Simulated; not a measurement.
**Cu3Ge: what symmetry allows forces and stress to be**

```xyz
4
Lattice="2.7263 0.0000 0.0000 -1.3631 2.1928 -0.0164 0.0000 -0.0572 8.5745" Properties=species:S:1:pos:R:3 pbc="T T T"
Cu    0.0000   -0.0426    4.2716
Cu    1.3631    0.7136    6.3578
Cu    1.3631    0.6891    2.2377
Ge    0.0000    0.0159   -0.0163
```

These are results of DFT PBE, scalar-relativistic, plane waves, PAW, not measurements.

Plane waves to 420 eV, a k mesh through Γ of 16×16×4 on the computed 4-atom cell and Gaussian smearing (0.10 eV); no spin polarisation.

This distorted cell has space group Cm, with 2 operations.

Problem. Without a calculation: in which directions can each atom feel a force?

Solution. A force must be left unchanged by every operation that keeps its atom in place, so it lies in the space that those operations leave fixed. Atoms that the group maps onto each other feel forces of one size.
```csv
atom,site symmetry,operations at the site,equivalent to atom,allowed force (Cartesian)
Cu1,m,2,1,"in the plane normal to (1.00, 0.00, 0.00)"
Cu2,m,2,2,"in the plane normal to (1.00, 0.00, 0.00)"
Cu3,m,2,3,"in the plane normal to (1.00, 0.00, 0.00)"
Ge4,m,2,4,"in the plane normal to (1.00, 0.00, 0.00)"
```

That leaves 8 independent force components of 12, tied by 2 conditions that the forces sum to zero, so 6 remain. A relaxation in this cell that keeps the symmetry moves the atoms in these directions alone.

Problem. And the stress tensor?

Solution. It must be invariant under the point group, which leaves 4 independent components: xz, xy vanish.

Problem. Do the computed values obey this?

Solution. Yes. Forces (eV/Å):
```
Cu1  0.000  0.163  0.221
Cu2  0.000 -0.074 -0.226
Cu3  0.000 -0.073 -0.149
Ge4  0.000 -0.017  0.154
```

Stress (GPa, compression positive, xx yy zz yz xz xy): 6.47 13.36 1.24 0.24 0.00 0.00. The program imposes the same operations on density, forces and stress, so this confirms the analysis and is no independent test of the calculation.

The PBE single point behind this (4 atoms in its input) took 53 s on one thread (processor not recorded). The program was a development build.
